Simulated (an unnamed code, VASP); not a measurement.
## Ti2O in VASP and in the unnamed code

INCAR

```
SYSTEM = Ti2O
PREC     = Accurate       ! precision mode
ENCUT    = 520            ! plane-wave cutoff, eV
EDIFF    = 1E-6           ! SCF threshold, eV
ISMEAR   = -1             ! smearing method
SIGMA    = 0.05           ! smearing width, eV
LREAL    = .False.        ! projectors in reciprocal space
LASPH    = .True.         ! aspherical terms in the spheres
NELM     = 150            ! most SCF steps
ALGO     = Normal         ! electronic algorithm
ISIF     = 2              ! what is computed and relaxed
LWAVE    = .False.        ! write WAVECAR
LCHARG   = .True.         ! write CHGCAR
ISPIN    = 2              ! spin polarisation
MAGMOM   = 1 1 0          ! initial moments
LORBIT   = 11             ! projections on sites
LMAXMIX  = 4              ! l up to which the mixer works
GGA      = PE             ! functional
LELF     = .True.         ! ELF
LVHAR    = .True.       
NBANDS   = 26             ! bands
```

Contents of KPOINTS:

```
regular mesh
0
Gamma
  8 8 4
  0 0 0
```

Contents of POSCAR:

```
Ti2O
1.0
    2.9193980200      0.0000000000      0.0000000000
   -1.4596990100      2.5282728500      0.0000000000
    0.0000000000      0.0000000000      4.7130000000
Ti O
2 1
Direct
    0.6666666700      0.3333333300      0.2787400000
    0.3333333300      0.6666666700      0.7212600000
    0.0000000000      0.0000000000      0.0000000000
```

Input for the unnamed code:

```yaml
crystal:
  lattice:
    - [2.91939802, 0.0, 0.0]
    - [-1.45969901, 2.52827285, 0.0]
    - [0.0, 0.0, 4.713]
  atoms:
    - { symbol: Ti, position: [0.66666667, 0.33333333, 0.27874], spin: 1.0 }
    - { symbol: Ti, position: [0.33333333, 0.66666667, 0.72126], spin: 1.0 }
    - { symbol: O, position: [0.0, 0.0, 0.0] }
magnetization:
  spin_polarized: true
hamiltonian:
  xc: pbe
  pseudopotentials: { kind: paw }
basis:
  ecutwfc: 420
kpoints:
  mp_grid: { grid: [8, 8, 4] }
scf:
  occupations: { method: fermi_dirac, width: 0.05 }
  lower_state_search: "off"
  algorithm: density_mixing
  max_iter: 60
  mixing: { algorithm: msr1, preconditioner: none }
output:
  forces: true
  stress: true
```

Alike in both runs: task single point; functional PBE; k mesh 8 × 8 × 4; occupations fermi-dirac, width 0.05 eV; collinear spin.

|  | VASP | unnamed code |
| --- | --- | --- |
| version | VASP 6.6.1 | unnamed code |
| potentials or method | VASP PAW PBE potentials, release 64 (Ti_sv, O) | PAW, plane waves, scalar-relativistic |
| plane-wave cutoff (eV) | 520 | 420 |
| valence electrons in the cell | 30 | 30 |

```csv
,VASP,unnamed code,unnamed code less VASP
pressure (GPa),12.2,12.0,-0.18
largest component of the traceless stress (GPa),3.74,3.72,-0.016
rms of the force components (eV/Å),0.506,0.529,+0.0224
net moment per atom (μB),0.00,0.00,0.000
```

Atom by atom the forces differ by 0.022 eV/Å (rms over components). The unnamed code warned: «seeded_moment_not_kept».

Caveats: forces of over 1 eV/Å show positions far from the minimum, so gaps and moduli don't describe the material at rest.

Cost of the runs:

- unnamed code: 2.1 s of wall time on 2 threads of an Intel Xeon Platinum 8488C (Sapphire Rapids), started by `dft run input.yaml --threads 2 --pin off --max-ram 5120MiB --backend cpu --events-out ev --progress --plain --runs-dir out`.

Each run was timed once on a shared host, so it is rough. A run may also have computed things that aren't shown. The unnamed code was a development build.
